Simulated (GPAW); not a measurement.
# HfTe2 (P-3m1) in GPAW: notebook

The runs below take HfTe2 through band structure, with PBEsol.

Everything below comes from runs of GPAW 26.7.0. Logs are shortened: lines on timing, memory, paths and dates and some standing lists are left out, and cuts for length are marked. The log counts tension as positive stress, the text compression.

## Step 1: Starting point

The structure is trigonal, space group P-3m1 (No. 164). Conventional cell: a = 3.992 Å, b = 3.992 Å, c = 7.032 Å, α = 90.00°, β = 90.00°, γ = 120.00°. Hf (site symmetry -3m) is surrounded by 6 Te at 2.89 Å. Around Te (site symmetry 3m) lie 3 Hf at 2.89 Å.

The cell is a database's computed one.

## Step 2: Band structure, PBEsol

Contents of run.py:

```python
from ase import Atoms
from ase.dft.bandgap import bandgap
from ase.io import write
from ase.units import GPa
from gpaw import GPAW, PW, setup_paths

setup_paths.insert(0, '.')

atoms = Atoms(['Hf', 'Te', 'Te'],
              cell=[[3.9924001523, 0.0, 0.0],
                    [-1.9962000762, 3.457519954, 0.0],
                    [0.0, 0.0, 7.03236271]],
              scaled_positions=[[0.0, 0.0, 0.0],
                                [0.6666666667, 0.3333333333, 0.75269935],
                                [0.3333333333, 0.6666666667, 0.24730065]],
              pbc=True)

calc = GPAW(mode=PW(600),
            xc='PBEsol',
            kpts={'size': (8, 8, 4), 'gamma': True},
            occupations={'name': 'fermi-dirac', 'width': 0.05},
            nbands=24,
            convergence={'density': 1e-05, 'energy': 1e-05},
            maxiter=150,
            txt='gpaw.txt')
atoms.calc = calc
energy = atoms.get_potential_energy()
forces = atoms.get_forces()
stress = atoms.get_stress()
calc.write('gs.gpw')
write('result.traj', atoms)
print(f'Energy: {energy:.6f} eV')
print('Forces (eV/A):')
print(forces.round(4))
print('Stress (GPa):', (stress / GPa).round(3))
print('Fermi level:', round(calc.get_fermi_level(), 4), 'eV')
print(f'Gap: {bandgap(calc)[0]:.4f} eV, direct: {bandgap(calc, direct=True)[0]:.4f} eV')

path = atoms.cell.bandpath('GMKGALHA,LM,KH', npoints=60, eps=1e-4)
bs_calc = calc.fixed_density(kpts=path, symmetry='off', nbands=41,
                             convergence={'bands': 'CBM+6.0', 'eigenstates': 1e-6}, txt='bands.txt')
bs = bs_calc.band_structure()
bs.write('bs.json')
print(f'Gap on the path: {bandgap(bs_calc)[0]:.4f} eV')
```

Potentials or basis: PAW data sets generated in the run's folder for this functional, pw.

The run is started by

```bash
$ gpaw-setup -f PBEsol Hf Te
$ OMP_NUM_THREADS=1 python run.py
```

gpaw.txt:

```text
__  _  _
 | _ |_)|_||  |
 |__||  | ||/\| - 26.7.0

Input parameters:
  mode=PW(ecut=600.0),
  convergence={'density': 1e-05, 'energy': 1e-05},
  kpts=MonkhorstPack(size=(8, 8, 4), gamma=True),
  maxiter=150,
  nbands=24,
  occupations=Occupations(name='fermi-dirac', width=0.05),
  xc=XC(name='PBEsol')

Diagonalizing LCAO Hamiltonian
Converting LCAO to pw mode

             Te

         Te

       Hf

Atoms  # Å, Bohr magnetons
|   | symbol |         x |        y |        z |    initial magnetic moments |
|---|--------|-----------|----------|----------|-----------------------------|
| 0 |     Hf |  0.000000 | 0.000000 | 0.000000 | ( 0.0000,  0.0000,  0.0000) |
| 1 |     Te |  1.996200 | 1.152507 | 5.293255 | ( 0.0000,  0.0000,  0.0000) |
| 2 |     Te | -0.000000 | 2.305013 | 1.739108 | ( 0.0000,  0.0000,  0.0000) |

Unit cell  # Å
| periodic |         x |        y |        z |  lengths |     angles |
|----------|-----------|----------|----------|----------|------------|
|      yes |  3.992400 | 0.000000 | 0.000000 | 3.992400 |  90.000000 |
|      yes | -1.996200 | 3.457520 | 0.000000 | 3.992400 |  90.000000 |
|      yes |  0.000000 | 0.000000 | 7.032363 | 7.032363 | 120.000000 |

Number of symmetries: 12
Symmetry operations  # r_c * U_cc + t_c -> r_c
|    | kind |            matrix            |
|----|------|------------------------------|
|  0 |  σ   |  1, 1, 0,  0,-1, 0,  0, 0, 1 |
|  1 |  S6  |  1, 1, 0, -1, 0, 0,  0, 0,-1 |
|  2 |  E   |  1, 0, 0,  0, 1, 0,  0, 0, 1 |
|  3 |  C2  |  1, 0, 0, -1,-1, 0,  0, 0,-1 |
|  4 |  C2  |  0, 1, 0,  1, 0, 0,  0, 0,-1 |
|  5 |  C3  |  0, 1, 0, -1,-1, 0,  0, 0, 1 |
|  6 |  S6  |  0,-1, 0,  1, 1, 0,  0, 0,-1 |
|  7 |  σ   |  0,-1, 0, -1, 0, 0,  0, 0, 1 |
|  8 |  σ   | -1, 0, 0,  1, 1, 0,  0, 0, 1 |
|  9 |  i   | -1, 0, 0,  0,-1, 0,  0, 0,-1 |
| 10 |  C3  | -1,-1, 0,  1, 0, 0,  0, 0, 1 |
| 11 |  C2  | -1,-1, 0,  0, 1, 0,  0, 0,-1 |

BZ-sampling:
  Number of BZ points: 256
  Number of IBZ points: 35

  Monkhorst-Pack size: [8, 8, 4]
  Monkhorst-Pack shift: [0.0625, 0.0625, 0.125]

K-points  # in reciprocal-cell coordinates
|     |                                coordinates |     weight |
|-----|--------------------------------------------|------------|
|   0 | (  0.00000000,   0.00000000,   0.00000000) | 0.00390625 |
|   1 | (  0.00000000,   0.00000000,   0.25000000) | 0.00781250 |
|   2 | (  0.00000000,   0.00000000,   0.50000000) | 0.00390625 |
|   3 | (  0.12500000,   0.00000000,  -0.25000000) | 0.02343750 |
|   4 | (  0.12500000,   0.00000000,   0.00000000) | 0.02343750 |
|   5 | (  0.12500000,   0.00000000,   0.25000000) | 0.02343750 |
|   6 | (  0.12500000,   0.00000000,   0.50000000) | 0.02343750 |
|   7 | (  0.25000000,  -0.12500000,   0.00000000) | 0.02343750 |
|   8 | (  0.25000000,  -0.12500000,   0.25000000) | 0.04687500 |
|   9 | (  0.25000000,  -0.12500000,   0.50000000) | 0.02343750 |
| ... |                                            |            |
|  34 | (  0.50000000,   0.50000000,   0.50000000) | 0.01171875 |

Plane wave coefficients: 3258
Cutoff: 600.0 eV

Spin-components: 1 (collinear spins)
Bands:           24
Projectors:      16
Spin-degeneracy: 2
Datatype:        complex128

Parallelization:
  kpt:    1
  domain: 1
  band:   1

Density:
  Valence electrons: 24.0
  Components: 1
  Grid points: [24 24 40]
  Charge: 0.0  # |e|

Potential:
  Grid points: [24 24 40]

species:
  Hf:
    name:    Hafnium
    Z:       72.0
    valence: 12
    core:    60
    charge:  0.0  # [|e|]
    compensation charges:
      type: gauss
      rc: 0.41  # [Å]
      lmax: 2
    cutoffs:
      filter: 2.36  # [Å]
      core: 4.02  # [Å]
    projectors
    | kind |    occ | energy [eV] | rcut [Å] |
    |------|--------|-------------|----------|
    |   5s |  2.000 |     -66.855 |    1.397 |
    |   6s |  2.000 |      -5.120 |    1.397 |
    |   5p |  6.000 |     -35.615 |    1.307 |
    |   6p |  0.000 |      -1.375 |    1.307 |
    |   5d |  2.000 |      -2.724 |    1.334 |
    |    d |        |      24.487 |    1.334 |

    Using partial waves for Hf as LCAO basis

  Te:
    name:    Tellurium
    Z:       52.0
    valence: 6
    core:    46
    charge:  0.0  # [|e|]
    compensation charges:
      type: gauss
      rc: 0.36  # [Å]
      lmax: 2
    cutoffs:
      filter: 2.09  # [Å]
      core: 3.17  # [Å]
    projectors
    | kind |    occ | energy [eV] | rcut [Å] |
    |------|--------|-------------|----------|
    |   5s |  2.000 |     -15.132 |    1.180 |
    |   5p |  4.000 |      -5.970 |    1.196 |
    |    s |        |      12.080 |    1.180 |
    |    p |        |      21.241 |    1.196 |
    |    d |        |       0.000 |    1.238 |

    Using partial waves for Te as LCAO basis

Reference energy: -779186.192474  # eV

eigensolver:
  PPCG
  Converge bands: occupied
  niter=2

density mixing:
  MSR1-Mixer
  Pratt-step length: 0.05
  Maximum mixing coefficient: 0.75
  Old densities: 10
  SVD Regularization: 0.005
  Good broyden scale: 1.0
  Trust region scale: 1.0
  Backstep threshold: 4.0
  History deletion threshold: 6.0
  Fourier metric: weight=20.0, sigma=0.015

occupation numbers:
  Fermi-Dirac:
    width: 0.0500  # eV

poisson solver:
  ecut: 4800.0  # eV

xc functional:
  name: PBEsol with 2 nearest neighbor stencil

convergence criteria:
- Maximum integral of absolute [dens]ity change: 1e-05 electrons / valence electron
- Maximum [total energy] change in last 3 cyles: 1e-05 eV / valence electron
- Maximum integral of absolute [eigenst]ate change: 4e-08 eV^2 / valence electron
maximum number of iterations: 150

SCF iterations
|iter     | |      energy | eigst |  dens |
|---------|-|-------------|-------|-------|
|iter:   1| |  -17.902753 | -0.24 |       |
|iter:   2| |  -17.838199 | -2.24 | -1.16 |
|iter:   3| |  -17.653385 | -1.93 | -1.20 |
|iter:   4| |  -17.642997 | -2.76 | -1.60 |
|iter:   5| |  -17.641775 | -3.79 | -1.94 |
|iter:   6| |  -17.640079 | -4.10 | -2.21 |
|iter:   7| |  -17.640083 | -5.54 | -3.17 |
|iter:   8| |  -17.640084c| -6.87 | -3.89 |
|iter:   9| |  -17.640085c| -8.09c| -4.43 |
|iter:  10| |  -17.640085c| -8.71c| -5.27c|

Converged in 10 steps
Energy contributions relative to reference atoms: (reference = -779186.192474)

Energy contributions:
  Kinetic:          19.091481
  Coulomb:         -20.982410
  Zero:             -0.163444
  External:          0.000000
  Xc:              -15.582664
  Entropy:          -0.006097
  Spinorbit:         0.000000
  ----------------------------
  Free energy:     -17.643133
  Extrapolated:    -17.640085

dipole moment: (-7.254345, -12.564895, -25.556149)  # |e|*Ang

Fermi level: 5.606
Eigenvalues  # (at kpt = [0.000, 0.000, 0.000])
| band index |      eig [eV] | occ [0-2] |
|------------|---------------|-----------|
|          0 |       -57.199 |     2.000 |
|        ... |               |           |
|          2 |       -25.980 |     2.000 |
|          3 |       -25.980 |     2.000 |
|          4 |        -6.438 |     2.000 |
|          5 |        -5.162 |     2.000 |
|          6 |         0.679 |     2.000 |
|          7 |         3.435 |     2.000 |
[... 8 lines left out ...]
|         16 |         9.619 |     0.000 |
|         17 |         9.657 |     0.000 |
|        ... |               |           |
|         23 |        16.294 |     0.000 |

No gap
No difference between direct/indirect transitions

Forces  # eV/Ang
|        x |        y |        z |
|----------|----------|----------|
| -0.00000 | -0.00000 |  0.00000 |  # Hf   0
|  0.00000 |  0.00000 |  0.02580 |  # Te   1
|  0.00000 |  0.00000 | -0.02580 |  # Te   2

Stress tensor  # eV/Ang^3
|        x |        y |        z |
|----------|----------|----------|
| 0.016412 | 0.000000 | 0.000000 |
| 0.000000 | 0.016412 | 0.000000 |
| 0.000000 | 0.000000 | 0.007549 |

# Writing to gs.gpw (mode='')
```

It took 1.8 min on 1 thread of Arm Neoverse V2, shared host; peak memory 0.43 GiB.

What came out:

```
Free energy             : -17.6431 eV
Pressure                : -2.2 GPa
Largest force           : 0.026 eV/Å
Band gap along the path : none (metal or under the smearing width)
```

Forces in eV/Å, atoms in the order of the input:
```
Hf   0.000  0.000  0.000
Te   0.000  0.000  0.026
Te   0.000  0.000 -0.026
```

Levels at the corners of the path, in eV from the Fermi level:
```tsv
point	band 10	band 11	band 12	band 13	band 14	band 15
Γ	-0.20	0.33	0.33	0.85	0.87	0.87
M	-2.32	-2.18	-1.26	0.11	2.31	2.32
K	-2.33	-2.33	-2.28	1.37	2.30	2.30
Γ	-0.20	0.33	0.33	0.85	0.87	0.87
A	-2.14	0.20	0.20	0.86	0.86	1.32
L	-2.31	-1.31	-1.03	-0.08	2.31	2.33
H	-2.71	-1.98	-1.98	1.46	1.81	1.81
A	-2.14	0.20	0.20	0.86	0.86	1.32
L	-2.31	-1.31	-1.03	-0.08	2.31	2.33
M	-2.32	-2.18	-1.26	0.11	2.31	2.32
K	-2.33	-2.33	-2.28	1.37	2.30	2.30
H	-2.71	-1.98	-1.98	1.46	1.81	1.81
```

Caveat: spin-orbit coupling is left out, which moves the levels of the heavy elements; this functional lacks dispersion, which binds the layers, so the pressure and a relaxed spacing across them are unreliable.

## Step 3: Band structure, PBEsol, spin-orbit coupling, no magnetisation

Edit run.py of step 2 so:

```diff
@@ -1 +1,2 @@
+import numpy as np
 from ase import Atoms
@@ -5,2 +6,3 @@
 from gpaw import GPAW, PW, setup_paths
+from gpaw.spinorbit import soc_eigenstates
 
@@ -44 +46,7 @@
 print(f'Gap on the path: {bandgap(bs_calc)[0]:.4f} eV')
+
+soc = soc_eigenstates(bs_calc, theta=0, phi=0)
+np.savetxt('soc_bands.dat', soc.eigenvalues(), fmt='%.4f')
+mesh = soc_eigenstates('gs.gpw', theta=0, phi=0)
+np.savetxt('soc_mesh.dat', mesh.eigenvalues(), fmt='%.4f')
+print('Fermi level with spin-orbit coupling:', round(mesh.fermi_level, 4), 'eV')
```

Potentials or basis: PAW data sets generated in the run's folder for this functional, pw.

The run is started by

```bash
$ gpaw-setup -f PBEsol Hf Te
$ OMP_NUM_THREADS=1 python run.py
```

Wall time 1.7 min (1 thread of Arm Neoverse V2, shared host); peak memory 0.48 GiB.

The run converged. Its results:

```
Free energy             : -17.6431 eV
Pressure                : -2.2 GPa
Largest force           : 0.026 eV/Å
Band gap along the path : none (metal or under the smearing width)
```

Forces in eV/Å, atoms in the order of the input:
```
Hf   0.000  0.000  0.000
Te   0.000  0.000  0.026
Te   0.000  0.000 -0.026
```

Stress tensor (GPa, compression positive):
```
-2.63  0.00  0.00
 0.00 -2.63  0.00
 0.00  0.00 -1.21
```

Levels at the corners of the path, in eV from the Fermi level:
```tsv
point	band 20	band 21	band 22	band 23	band 24	band 25	band 26	band 27	band 28	band 29
Γ	-0.76	0.41	0.41	0.65	0.65	0.73	0.73	0.85	0.85	1.01
M	-2.42	-2.18	-2.18	-1.18	-1.18	0.09	0.09	2.13	2.13	2.41
K	-2.44	-2.29	-2.29	-2.20	-2.20	1.31	1.31	2.12	2.12	2.42
Γ	-0.76	0.41	0.41	0.65	0.65	0.73	0.73	0.85	0.85	1.01
A	-2.05	-0.15	-0.15	0.59	0.59	0.76	0.76	0.83	0.83	1.36
L	-2.27	-1.62	-1.61	-0.77	-0.77	-0.11	-0.11	2.15	2.15	2.40
H	-2.74	-2.02	-2.02	-1.95	-1.95	1.39	1.40	1.66	1.66	1.94
A	-2.05	-0.15	-0.15	0.59	0.59	0.76	0.76	0.83	0.83	1.36
L	-2.27	-1.62	-1.61	-0.77	-0.77	-0.11	-0.11	2.15	2.15	2.40
M	-2.42	-2.18	-2.18	-1.18	-1.18	0.09	0.09	2.13	2.13	2.41
K	-2.44	-2.29	-2.29	-2.20	-2.20	1.31	1.31	2.12	2.12	2.42
H	-2.74	-2.02	-2.02	-1.95	-1.95	1.39	1.40	1.66	1.66	1.94
```

Caveat: spin-orbit coupling was added after a scalar SCF, so levels and gaps hold it while energy, forces, pressure and moments don't; this program's spin-orbit splittings come out too wide for heavy elements; this functional lacks dispersion, which binds the layers, so the pressure and a relaxed spacing across them are unreliable.
